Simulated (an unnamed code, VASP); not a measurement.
# AlPt3 in VASP and in the unnamed code

File INCAR:

```
SYSTEM = AlPt3
PREC = Accurate
ENCUT = 600
EDIFF = 1E-7
ISMEAR = 0
SIGMA = 0.1
LREAL = .FALSE.
LASPH = .TRUE.
NELM = 100
ALGO = Fast
ISIF = 3
LWAVE = .FALSE.
LCHARG = .FALSE.
GGA = PS
IBRION = 2
NSW = 100
EDIFFG = -0.005
```

File KPOINTS:

```
regular mesh
0
G
  12 12 12
  0 0 0
```

Contents of POSCAR:

```
AlPt3
1.0
    3.8899317400      0.0000000000      0.0000000000
    0.0000000000      3.8899317400      0.0000000000
    0.0000000000      0.0000000000      3.8899317400
Al Pt
1 3
Direct
    0.0000000000      0.0000000000      0.0000000000
    0.0000000000      0.5000000000      0.5000000000
    0.5000000000      0.5000000000      0.0000000000
    0.5000000000      0.0000000000      0.5000000000
```

Input for the unnamed code:

```yaml
crystal:
  lattice:
    - [3.88993174, 0.0, 0.0]
    - [0.0, 3.88993174, 0.0]
    - [0.0, 0.0, 3.88993174]
  atoms:
    - { symbol: Al, position: [0.0, 0.0, 0.0] }
    - { symbol: Pt, position: [0.0, 0.5, 0.5] }
    - { symbol: Pt, position: [0.5, 0.5, 0.0] }
    - { symbol: Pt, position: [0.5, 0.0, 0.5] }
basis:
  ecutwfc: 420
kpoints:
  mp_grid: { grid: [12, 12, 12] }
hamiltonian:
  xc: pbesol
scf:
  occupations: { method: gaussian, width: 0.1 }
output:
  forces: true
  stress: true
  eigenvalues: true
relax:
  adjacent_minimum: "off"
  f_tol: 0.005
  max_steps: 80
  cell: { stress_tol: 0.05 }
```

The cell comes from a database or a generator and needn't be the stable form of this composition.

Alike in both runs: task relaxation of cell and atoms; functional PBEsol; k mesh 12 × 12 × 12; occupations gaussian, width 0.1 eV; no spin polarisation.

|  | VASP | unnamed code |
| --- | --- | --- |
| version | VASP 6.6.1 | unnamed code |
| potentials or method | VASP PAW PBE potentials, release 64 (Al, Pt) | scalar-relativistic, plane waves, PAW |
| plane-wave cutoff (eV) | 600 | 420 |
| valence electrons in the cell | 33 | 57 |

|  | VASP | unnamed code | unnamed code less VASP |
| --- | --- | --- | --- |
| gap on the k mesh at the Fermi level, each at its own relaxed structure (eV) | none | none | - |
| relaxed volume (Å³/atom) | 14.52 | 14.54 | +0.011 |
| relaxed cell length with the largest relative difference (Å) | 3.873 | 3.874 | +0.0010 |
| energy change over the relaxation (meV/atom) | -2 | -2 | +0.3 |

A gap of «none» marks a metal or a gap that the smearing closes. The two sets of potentials don't hold the same shells in valence.

Caveats: the PAW data sets were made with another functional, which shifts forces and pressure a little (VASP). Spin-orbit coupling is left out, which matters for the levels of Pt.
